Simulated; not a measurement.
**Varying the input for KF**

The reference input for the program (plane-wave DFT with PAW):

```yaml
crystal:
  lattice:
    - [0.0, 2.654413405, 2.654413405]
    - [2.654413405, 0.0, 2.654413405]
    - [2.654413405, 2.654413405, 0.0]
  atoms:
    - { symbol: K, position: [0.0, 0.0, 0.0] }
    - { symbol: F, position: [0.5, 0.5, 0.5] }
basis:
  ecutwfc: 420
kpoints:
  mp_grid: { grid: [6, 6, 6] }
hamiltonian:
  xc: pbe
scf:
  occupations: { method: gaussian, width: 0.1 }
output:
  forces: true
  stress: true
  eigenvalues: true
```

Command:

```bash
dft run input.yaml --threads 1 --pin off --max-ram 1331MiB --backend cpu --events-out ev --progress --plain --runs-dir out
```

The run converges in 7 SCF iterations on 16 irreducible k-points: pressure 2.11 GPa, gap on the sampled k-points 6.29 eV.

These settings were drawn at random to show what each does; none of the numbers is a converged property of the crystal. Each trial's input is given as a difference from the reference's; energies are extrapolated to zero smearing where there is one, and pressure is positive in compression. Charged cells sit in a uniform background, and their pressures hang on that convention.

Trial 1:

```diff
 hamiltonian:
-  xc: pbe
+  xc: rpbe
 scf:
-  occupations: { method: gaussian, width: 0.1 }
+  occupations: { method: fermi_dirac, width: "3000 K" }
```

What happens?

The run converges in 6 SCF iterations on 16 irreducible k-points: pressure 4.90 GPa, gap on the sampled k-points 6.62 eV.

Trial 2:

```diff
 kpoints:
+  band_path: { path: [[0, 0, 0], [0.5, 0, 0], [0.5, 0.5, 0.5]], npoints: 8 }
 hamiltonian:
-  xc: pbe
+  xc: blyp
```

What does the program give?

The run converges in 6 SCF iterations on 16 irreducible k-points: pressure 2.93 GPa, gap on the sampled k-points 6.33 eV.

Trial 3 (one atom moved):

```diff
 crystal:
   atoms:
-    - { symbol: F, position: [0.5, 0.5, 0.5] }
+    - { symbol: F, position: [0.4623268931, 0.5376731069, 0.5376731069] }
 output:
+  dos: { projected: true }
```

How does this run end?

The run converges in 7 SCF iterations on 30 irreducible k-points: energy 19.1 meV per atom above the reference, pressure 2.75 GPa, largest force 0.415 eV/Å, gap on the sampled k-points 6.29 eV.

Trial 4 (volume scaled):

```diff
 crystal:
   lattice:
-    - [0.0, 2.654413405, 2.654413405]
-    - [2.654413405, 0.0, 2.654413405]
-    - [2.654413405, 2.654413405, 0.0]
+    - [0.0, 2.8128779093, 2.8128779093]
+    - [2.8128779093, 0.0, 2.8128779093]
+    - [2.8128779093, 2.8128779093, 0.0]
-basis:
-  ecutwfc: 420
+basis: {}
 kpoints:
-  mp_grid: { grid: [6, 6, 6] }
+  mp_grid: { grid: [3, 1, 2] }
 hamiltonian:
+  pseudopotentials: { kind: nc }
 scf:
+  self_checks: high
+md:
+  timestep: 3.0
+  n_steps: 6
+  ensemble: nvt_nose_hoover
+  temperature: 100
+  initial_velocities: maxwell_boltzmann
+  seed: 54
```

What does the program give?

The trajectory runs its 6 steps, with temperatures 100, 100, 98, 96, 92, 88, 83 K; at its end: at 1320 eV, the cutoff that these potentials take when none is typed, pressure -1.14 GPa, largest force 0.057 eV/Å, gap on the sampled k-points 5.32 eV. It warns that the SCF threshold is loose for the stress.

Trial 5:

```diff
 kpoints:
-  mp_grid: { grid: [6, 6, 6] }
+  mp_grid: { grid: [2, 2, 2] }
 hamiltonian:
+  dispersion: rvv10
 scf:
-  occupations: { method: gaussian, width: 0.1 }
+  occupations: { method: tetrahedron }
+  max_iter: 84
```

What happens?

The program refuses the input:

```text
Error: inconsistent input (hamiltonian.dispersion, hamiltonian.xc): `dispersion: rvv10` has no transferable b for PBE exchange — Sabatini et al. (2013) fitted b=6.3 to rPW86, and the PBE refits of Peng & Perdew (2017) are task-dependent (b=6.6 S22 / b=10.0 layered). Use `xc: {exchange: rpw86 …
```

Next try, with these keys changed back:

```diff
 hamiltonian:
-  dispersion: rvv10
```

The run converges in 7 SCF iterations on 3 irreducible k-points: energy 11.1 meV per atom above the reference, pressure 2.20 GPa, gap on the sampled k-points 6.26 eV. It warns that the printed bands weren't solved further after the SCF; that forces and stress under tetrahedra may miss the energy's slope.

Trial 6:

```diff
 hamiltonian:
-  xc: pbe
+  xc: lda
+accuracy: medium
```

What does the program give?

The run converges in 6 SCF iterations on 16 irreducible k-points: pressure -2.98 GPa, gap on the sampled k-points 5.91 eV.

Trial 7 (volume scaled):

```diff
 crystal:
   lattice:
-    - [0.0, 2.654413405, 2.654413405]
-    - [2.654413405, 0.0, 2.654413405]
-    - [2.654413405, 2.654413405, 0.0]
+    - [0.0, 2.3702558463, 2.3702558463]
+    - [2.3702558463, 0.0, 2.3702558463]
+    - [2.3702558463, 2.3702558463, 0.0]
+total_charge: -0.1
 basis:
-  ecutwfc: 420
+  ecutwfc: "11 Ha"
 kpoints:
-  mp_grid: { grid: [6, 6, 6] }
+  mp_grid: { grid: [4, 4, 4] }
 hamiltonian:
+  hubbard:
+    sites: [{ species: F, l: p, u_eff: 1.1 }]
+    projectors: ortho-atomic
 scf:
+  mixing:
+    algorithm: msr1
+    beta: 0.095
+    preconditioner: kerker_dos
+    globalisation: backtrack
+  initial_density: { chi_scale: 0, normalization: atom }
+  max_iter: 97
```

How does this run end?

The program refuses the input:

```text
Error: inconsistent input (scf.mixing.globalisation, scf.mixing.algorithm): a globalisation arm cannot compose with algorithm: msr1 — msr1 already controls and certifies its own steps through its trust region, and a second step-length controller rescaling those steps invalidates its predictive record …
```

Next try, with these keys changed back:

```diff
 scf:
-  mixing:
-    algorithm: msr1
-    beta: 0.095
-    preconditioner: kerker_dos
-    globalisation: backtrack
-  initial_density: { chi_scale: 0, normalization: atom }
```

The run converges in 7 SCF iterations on 8 irreducible k-points: pressure 26.49 GPa (with the neutralising background of the charged cell), no gap. It warns that the cutoff lies under the recommended one, 420 eV for these potentials; that the count of filled bands differs between k-points. Under a U the state reached may not be the lowest.

Trial 8 (origin moved):

```diff
 crystal:
   atoms:
-    - { symbol: K, position: [0.0, 0.0, 0.0] }
-    - { symbol: F, position: [0.5, 0.5, 0.5] }
+    - { symbol: K, position: [0.298, 0.014, 0.644] }
+    - { symbol: F, position: [0.798, 0.514, 1.144] }
 basis:
+  ecutrho_ratio: 6
 kpoints:
-  mp_grid: { grid: [6, 6, 6] }
+  mp_grid: { grid: [6, 4, 7] }
```

What does the program give?

The run converges in 7 SCF iterations on 86 irreducible k-points: energy 0.03 meV per atom below the reference, pressure 2.11 GPa, gap on the sampled k-points 6.29 eV. It warns that the mesh lowers the symmetry.

Trial 9:

```diff
 hamiltonian:
+  hubbard: { sites: [{ species: F, l: f, u_eff: 5.0 }], projectors: atomic }
 scf:
+  convergence: { dr2_threshold: "1e-5 eV" }
+  max_iter: 95
+magnetization:
+  spin_polarized: true
+  initial_magnetization: 20
```

How does this run end?

The program refuses the input:

```text
Error: inconsistent input (hamiltonian.hubbard.sites[].l, hamiltonian.hubbard.sites[].shell): the file of F doesn't list 4f, and it can't be added: PBE doesn't bind the shell 4f of the free atom, whose level lies at +1.15 eV. Type an atom or ion with it (hamiltonian.pseudopotentials.projection_atoms), take another file or name another shell
```

Next try, with these keys changed back:

```diff
 hamiltonian:
-  hubbard: { sites: [{ species: F, l: f, u_eff: 5.0 }], projectors: atomic }
```

The run converges in 14 SCF iterations on 16 irreducible k-points: the reference's energy to 0.01 meV per atom, pressure 2.11 GPa, gap on the sampled k-points 6.29 eV, cell moment 0.00 μB. It warns that the SCF threshold is loose for the forces; that the starting moments were lost; that the SCF threshold is loose for the stress.

Trial 10:

```diff
 kpoints:
-  mp_grid: { grid: [6, 6, 6] }
+  mp_grid: { grid: [1, 7, 6] }
 hamiltonian:
-  xc: pbe
+  xc: pbesol
 scf:
+  mixing: { beta: 0.062, ndim: 4, preconditioner: kerker }
+  initial_density: { chi_scale: 0, normalization: atom }
+  max_iter: 80
```

What does the program give?

The run converges in 9 SCF iterations on 22 irreducible k-points: pressure 1.98 GPa, gap on the sampled k-points 6.09 eV. It warns that the mesh lowers the symmetry.

Trial 11:

```diff
 crystal:
+  symmetry: { detect: true }
 basis:
-  ecutwfc: 420
+  ecutwfc: "18 Ha"
 kpoints:
-  mp_grid: { grid: [6, 6, 6] }
+  mp_grid: { kspacing: 1.3 }
 scf:
-  occupations: { method: gaussian, width: 0.1 }
+  occupations: { method: cold, width: 0.028 }
+  mixing: { ndim: 20, preconditioner: local_kerker }
+  max_iter: 85
```

What does the program give?

The run converges in 6 SCF iterations on 3 irreducible k-points: energy 8.78 meV per atom above the reference, pressure 2.22 GPa, gap on the sampled k-points 6.26 eV.

Trial 12:

```diff
 basis:
-  ecutwfc: 420
+  ecutwfc: 430
 scf:
-  occupations: { method: gaussian, width: 0.1 }
+  occupations: { method: fixed }
```

What does the program give?

The run converges in 7 SCF iterations on 16 irreducible k-points: energy 1.06 meV per atom below the reference, pressure 2.11 GPa, gap on the sampled k-points 6.29 eV.

Time and hardware: 16 of the runs behind this took 1.2 to 26 s of wall time each (median 2.9 s), on one thread of Arm Neoverse N1 (where recorded). Of these: PBE+U single point, 1.6 s; LDA single point, 1.7 s; RPBE single point, 1.8 s; PBEsol single point, 2.6 s; BLYP single point, 3.3 s; PBE dynamics run, 26 s. Each time covers all that its run computed. Some hosts were shared, so the times are rough. The program was a development build.
